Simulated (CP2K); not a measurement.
The system is CuS.

```
Cu S
1.0
     3.62300    0.00000    0.00000
    -1.81150    3.13761    0.00000
     0.00000    0.00000    5.32036
Cu S
1 1
Direct
  0.33333 0.66667 0.98421
  0.66667 0.33333 0.89165
```

Measurements of this composition are mostly on another form, of space group No. 194.

Base run:

- Program: CP2K 2026.2
- Functional: PBE
- Potentials or basis: POTENTIAL_UZH Cu GTH-PBE-q11, S GTH-PBE-q6; TZVP-MOLOPT-PBE-GTH basis
- Density cutoff: 6123 eV
- k mesh: 9 × 9 × 5
- Occupations: gaussian, width 0.02 eV
- Spin: no spin polarisation

Its results: band gap on the k mesh none (metal or under the smearing width); pressure 2.3 GPa.

Q: The run is repeated on the same cell with these changes: functional from PBE to PBEsol. What comes out?

A: Band gap on the k mesh none (metal or under the smearing width); pressure 0.5 GPa.

PBEsol binds more tightly than PBE, so the same cell stands under less pressure.

Caveats: this functional lacks dispersion, which binds the layers, so the pressure and a relaxed spacing across them are unreliable; the basis of atomic orbitals isn't converged, which shifts pressures, moduli and gaps; the run has no spin polarisation; the potentials were made for another functional, which shifts forces and pressure (some runs).

Wall time of the runs with 2 atoms in the input: PBEsol single point, 46 s; PBE single point, 51 s. They ran on one thread of Arm Neoverse V2. Launch command: `OMP_NUM_THREADS=1 cp2k.psmp -i cus_scf.inp -o cus_scf.out`. Each time covers all that its run computed. The hosts were shared with other jobs, which can slow a run.
